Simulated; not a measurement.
## ZnIn$_{2}$O$_{4}$: computed properties

These are results of DFT PBEsol, scalar-relativistic, plane waves, PAW, not measurements.

Plane waves to 420 eV, a k mesh through Γ of 6×6×6 on the computed 14-atom cell and Gaussian smearing (0.02 eV); no spin polarisation.

The structure is relaxed at this level of theory with its symmetry kept. Whether it is the stable form of this composition wasn't checked.

```
Zn In O
1.0
     0.00000    4.46107    4.46107
     4.46107    0.00000    4.46107
     4.46107    4.46107    0.00000
Zn In O
2 4 8
Direct
  0.25000 0.25000 0.25000
  0.00000 0.00000 0.00000
  0.62500 0.62500 0.12500
  0.62500 0.12500 0.62500
  0.12500 0.62500 0.62500
  0.62500 0.62500 0.62500
  0.38065 0.38065 0.38065
  0.85804 0.38065 0.38065
  0.38065 0.85804 0.38065
  0.38065 0.38065 0.85804
  0.86935 0.86935 0.39196
  0.86935 0.39196 0.86935
  0.86935 0.86935 0.86935
  0.39196 0.86935 0.86935
```

(1) Formation energy from the elements' standard states (uncorrected)?

(2) Kohn–Sham band gap?

(3) Löwdin character of the top 1 eV of the valence band?

(4) Löwdin character of the lowest 1 eV of the conduction band?

(5) Electron masses at the edge by Cartesian direction of the standard setting (m_e; degenerate bands sorted by energy; no spin-orbit coupling)?

(6) Hole masses at the edge by Cartesian direction of the standard setting (m_e; degenerate bands sorted by energy; no spin-orbit coupling)?

(7) Bulk modulus?

(8) Its pressure derivative?

(9) Electronic dielectric constant xx, yy, zz of the standard setting (independent particles)?

## Answers

(1) -1.567 eV/atom.

(2) 1.27 eV, indirect from L to Γ.

(3) O 2p 88 %.

(4) In 5s 29 %, O 2s 25 %, Zn 4s 22 %, O 2p 18 %.

(5) x: 0.18; y: 0.18; z: 0.18.

(6) x: 6.8, 0.83; y: 6.8, 0.83; z: 6.8, 0.83.

(7) 150 GPa.

(8) 4.7.

(9) 5.0, 5.0, 5.0.

Cost: 12 runs of about 11 core-minutes in all, on Oxide Virtual Turin-like Processor (Zen 5) (shared hosts).